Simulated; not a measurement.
Lattice dynamics at Γ of Sr3Ti2O7 (I4/mmm)

Perturbation theory with PBEsol on the PBEsol cell, ground state and force constants on an 8×8×8 mesh. No spin polarisation and no zero-point or thermal motion.

Space group I4/mmm (No. 139), tetragonal; a = 3.886 Å, c = 20.212 Å in the conventional setting, 12.72 Å³ an atom. Around Sr lie 9 O at 2.46–2.75 Å; around Sr lie 12 O at 2.75 Å; around Ti lie 6 O at 1.94–1.98 Å; around O lie 2 Ti at 1.94 Å and 4 Sr at 2.63–2.75 Å; around O lie 1 Ti at 1.95 Å and 5 Sr at 2.46–2.75 Å; around O lie 2 Ti at 1.98 Å and 4 Sr at 2.75 Å.

```yaml
crystal:
  lattice:
    - [-1.94288, 1.94288, 10.10583]
    - [1.94288, -1.94288, 10.10583]
    - [1.94288, 1.94288, -10.10583]
  atoms:
    - { symbol: Sr, position: [0.31577, 0.31577, 0.00000] }
    - { symbol: Sr, position: [0.50000, 0.50000, 0.00000] }
    - { symbol: Sr, position: [0.68423, 0.68423, 0.00000] }
    - { symbol: Ti, position: [0.09781, 0.09781, 0.00000] }
    - { symbol: Ti, position: [0.90219, 0.90219, 0.00000] }
    - { symbol: O, position: [0.40374, 0.90374, 0.50000] }
    - { symbol: O, position: [0.80587, 0.80587, 0.00000] }
    - { symbol: O, position: [0.00000, 0.00000, 0.00000] }
    - { symbol: O, position: [0.09626, 0.59626, 0.50000] }
    - { symbol: O, position: [0.59626, 0.09626, 0.50000] }
    - { symbol: O, position: [0.90374, 0.40374, 0.50000] }
    - { symbol: O, position: [0.19413, 0.19413, 0.00000] }
```

Optical modes without the longitudinal term:

| ω (cm⁻¹) | degeneracy | IR intensity, summed over the level ((D/Å)²/amu) |
| --- | --- | --- |
| 82 | 2 | 0.00 |
| 88 | 2 | 97.83 |
| 110 | 2 | 133.18 |
| 161 | 1 | 0.44 |
| 165 | 2 | 0.00 |
| 171 | 2 | 0.00 |
| 174 | 2 | 42.39 |
| 179 | 1 | 0.00 |
| 190 | 1 | 21.19 |
| 220 | 2 | 6.31 |
| 238 | 1 | 0.00 |
| 249 | 2 | 0.00 |
| 277 | 1 | 0.00 |
| 286 | 2 | 0.07 |
| 296 | 1 | 0.00 |
| 307 | 1 | 98.88 |
| 480 | 1 | 0.00 |
| 490 | 1 | 14.57 |
| 528 | 2 | 0.00 |
| 541 | 2 | 66.13 |
| 616 | 1 | 0.00 |
| 683 | 1 | 2.38 |

All optical modes at Γ are real, from 82 to 683 cm⁻¹ without the longitudinal term; this says nothing of other wave vectors. With the long-range field the highest mode reaches 737 cm⁻¹. Of the real levels 11 are infrared active, the strongest at 110 cm⁻¹.

The electronic dielectric tensor ε∞ is 5.53 along x and y, 5.26 along z. With the ions relaxed, ε⁰ is 182 along x and y, 29 along z. Born charges, averaged over directions: Sr +2.46 to +2.55, Ti +6.66, O -3.10 to -2.75 e. The program notes that the ground state's band table doesn't vouch for all the bands that the response reads.

For comparison, on the r2SCAN cell the mean ε∞ is 4.91 with r2SCAN (ground state on 8×8×8; least gap 2.35 eV in its run on 10×10×10 and the special points).

The runs are scalar-relativistic, without spin-orbit coupling.

Run times: 7 timed runs behind this took 8.6 s to 6.9 min of wall time each (median 26 s), on one NVIDIA H100 GPU, with 2 threads of AMD EPYC 7R13 (Zen 3). Among them: PBE band structure (12 atoms), 8.6 s; r2SCAN single point (12 atoms), 15 s; PBE relaxation (12 atoms), 24 s; r2SCAN relaxation (12 atoms), 26 s; PBEsol relaxation (12 atoms), 53 s; PBEsol phonon run, 4.8 min. This isn't a like-for-like benchmark. The hosts were shared with other jobs. The program was a development build.
